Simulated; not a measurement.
# SCF log, TiGa₃

We look at TiGa₃: a measured crystal structure (space group I4/mmm), with 4 atoms per cell. Source: COD entry 1522707; it may be a high-temperature, high-pressure or metastable form.

Level of theory: DFT, PBE, PAW, plane waves, scalar-relativistic.

Input file:

```yaml
crystal:
  lattice:
    - [-1.8945, 1.8945, 4.367]
    - [1.8945, -1.8945, 4.367]
    - [1.8945, 1.8945, -4.367]
  atoms:
    - { symbol: Ti, position: [0.0, 0.0, 0.0] }
    - { symbol: Ga, position: [0.5, 0.5, 0.0] }
    - { symbol: Ga, position: [0.75, 0.25, 0.5] }
    - { symbol: Ga, position: [0.25, 0.75, 0.5] }
hamiltonian:
  xc: pbe
  pseudopotentials: { kind: paw }
basis:
  ecutwfc: 420
kpoints:
  mp_grid: { grid: [8, 8, 10] }
scf:
  occupations: { method: fermi_dirac, width: 0.1 }
  lower_state_search: "off"
  max_iter: 100
output:
  forces: true
  stress: true
```

Command:
```sh
dft run input.yaml --threads 2 --pin off --max-ram 5120MiB --backend cpu --events-out ev --progress --plain --runs-dir out
```

Output (shortened):

```
Warning: crystal.symmetry: narrowed to the stabiliser of the k-point mesh — unitary ops 16 → 4; excluded 12 operations that carry a point of the 8×8×10 mesh (shift [0, 0, 0]) off the mesh (the run samples exactly the mesh kpoints.mp_grid names, as under crystal.symmetry.detect: false, and its converged state has the mesh's symmetry, not the crystal's; [...]
Pseudopotentials: kind: paw
Pseudopotential: Ti, paw, valence charge 12, recommended cutoff 420 eV (normal), Ti.paw
Pseudopotential: Ga, paw, valence charge 13, recommended cutoff 420 eV (normal), Ga.paw
Functional definition: PBE
Crystal: 4 atoms, lattice volume = 62.695 Å³
Basis set: ecut = 420 eV, 1227 PW (Γ), exchange–correlation on 72×72×72 points (8 copies of the dense FFT grid, shifted against one another)
Bands: 30, of which v1, the nominal top of the filled ones, is band 26 counted from 1 (25 counted from 0)
Symmetry: 4 space group operations
k-points: 186 of 640
Non-local potential: Ti, projectors of the file, l = 0: 3, l = 1: 2, l = 2: 3, l = 3: 1
Non-local potential: Ga, projectors of the file, l = 0: 2, l = 1: 2, l = 2: 3, l = 3: 1
Initial density: superposition of atomic densities (neutral atoms: chi_scale 0, normalization atom), corrected by the library's trained network
Initial wavefunctions: pseudopotential atomic-orbital guess
Functional: x = pbe(κ = 0.804, μ = 0.2195149727645171), c = pbe(β = 0.06672455060314922)
SCF iter   1: F=—  HF=-13850.229182 eV  |F-HF|=—  |Δ(HF+E_count)|=         —  Δρ=2.23e-3  dr2=3.27e-3  ethr=1.77e-3  ⟨swp⟩=5.6  Hψ=21028  notcnv=0
preconditioner: auto → Kerker (q_TF=auto, 2.636 Å⁻¹)  [metal: Δε(μ)=0.018 eV  Ē_g=13.392 eV  σ=0.100 eV  W_gap=0.04  n_scr=14 (ndim 8)  ℏωp=30.8 eV  f_vac=0.000  D(μ)=1.47/eV (n_scr^D=10)]
SCF iter   2: F=—  HF=-13850.229148 eV  |F-HF|=—  |Δ(HF+E_count)|=   3.42e-5  Δρ=1.23e-3  dr2=9.66e-4  ethr=6.40e-6  ⟨swp⟩=1.7  Hψ=7883  notcnv=0
SCF iter   3: F=—  HF=-13850.229147 eV  |F-HF|=—  |Δ(HF+E_count)|=   1.04e-6  Δρ=2.83e-4  dr2=7.08e-5  ethr=1.89e-6  ⟨swp⟩=2.0  Hψ=6349  notcnv=0
SCF iter   4: F=—  HF=-13850.229143 eV  |F-HF|=—  |Δ(HF+E_count)|=   4.11e-6  Δρ=1.34e-4  dr2=8.66e-6  ethr=1.39e-7  ⟨swp⟩=2.0  Hψ=9593  notcnv=0
SCF iter   5: F=—  HF=-13850.229132 eV  |F-HF|=—  |Δ(HF+E_count)|=   1.04e-5  Δρ=5.09e-5  dr2=1.71e-6  ethr=1.70e-8  ⟨swp⟩=2.0  Hψ=9538  notcnv=0
SCF iter   6: F=-13850.229132 eV  HF=-13850.229132 eV  |F-HF|=4.94e-9  |Δ(HF+E_count)|=   1.82e-7  Δρ=1.12e-5  dr2=7.29e-8  ethr=1.96e-10  ⟨swp⟩=3.2  Hψ=24280  notcnv=0
SCF 1 converged in 6 iterations: F = -13850.229132 eV  dr2 = 7.29e-8
  greatest PAW one-centre occupation: 0.999 electrons in one spin orbital (limit 2), on the Ti atom at site 0 (counted from 0), in its partial waves of l = 0
SCF converged after 6 iterations
Free energy (F): -13850.229132 eV
Harris-Foulkes:  -13850.229132 eV  (|F-HF|=4.94e-9)
Internal energy: -13850.179071 eV  (E = F + TS)
E sigma→0 (E₀):  -13850.204102 eV
Entropy (-TS):   -0.050061 eV (-12.515 meV/atom)
Fermi energy:    12.849233 eV
--- Per-component energies (eV) ---
  E_band       = -147.710024
  E_kinetic    = 622.687761
  E_local      = -5709.920333  (includes V_loc(G=0)·N_el)
  E_nonlocal   = 1278.519695
  E_hartree    = 2678.686023
  E_xc         = -307.984517
  E_vxc        = -300.185591  (∫ρ·V_xc dr)
  E_paw        = -7009.298341  (= ΣΔE_a)
  E_vpaw       = -1396.189496  (= ΣTr[D̂ρ^β])
  E_aug_tail   = -0.000227  (compensation charges beyond the density's cutoff)
  E_ewald      = -5402.869132
  E_smearing   = -0.050061  (= −TS)
  E_closure    = -0.000000  (closes the sum)
  Σ components = -13850.229132   (vs F -13850.229132, Δ=0.00e0)
--- Forces (eV/Å), atoms counted from 1 ---
  atom   1  Ti    -0.00000000    -0.00000000     0.00000000
  atom   2  Ga     0.00000000     0.00000000     0.00000000
  atom   3  Ga     0.00221511    -0.00221511     0.00000000
  atom   4  Ga    -0.00221511     0.00221511     0.00000000
  max |Σ_I F_I| component: 0.00e0 eV/Å
--- Stress (GPa, compression-positive) ---
        1.556192      -0.076156      -0.021160
       -0.076156       1.556192      -0.021160
       -0.021160      -0.021160       2.066262
  P = ⅓ Tr σ = 1.7262 GPa (17.262 kbar)
```

The mesh has less symmetry than the lattice, which lowers the symmetry of the run.

The run took 5.6 s on 2 threads of Intel(R) Xeon(R) Platinum 8488C (Sapphire Rapids) (shared host), peak memory 0.62 GiB.
